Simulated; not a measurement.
In2Se3: iterations to self-consistency

Method: DFT PBE, scalar-relativistic, plane waves, PAW.

```
In Se
1.0
     3.97541    0.00000    0.00000
     1.98610    3.44403    0.00000
     0.01644    0.02833    9.86408
In Se
2 3
Direct
  0.33315 0.33417 0.81037
  0.66685 0.66583 0.18963
  0.00000 0.00000 0.00000
  0.33344 0.33118 0.32365
  0.66656 0.66882 0.67635
```

```
plane-wave cutoff : 420 eV
Γ-centred k-mesh  : 10×10×4
occupation rule   : Gaussian smearing, 0.01 eV
spin treatment    : unpolarised
```

Each run starts from superposed atomic densities and uses Broyden mixing with its automatic preconditioner, at most 120 iterations and the default threshold on the density residual; only the length of the Broyden history differs.

```json
{"length of the Broyden history": "1", "iterations": "12", "converged": "yes", "density residual (eV) at iterations 1, 3, 5": "2.5 0.067 0.0012"}
{"length of the Broyden history": "2", "iterations": "12", "converged": "yes", "density residual (eV) at iterations 1, 3, 5": "2.5 0.067 0.0012"}
{"length of the Broyden history": "5", "iterations": "11", "converged": "yes", "density residual (eV) at iterations 1, 3, 5": "2.5 0.067 0.0006"}
{"length of the Broyden history": "8", "iterations": "11", "converged": "yes", "density residual (eV) at iterations 1, 3, 5": "2.5 0.067 0.0006"}
```

Cost: 4 runs of about 10 core-minutes in all, on AMD EPYC (Zen 3) (shared hosts).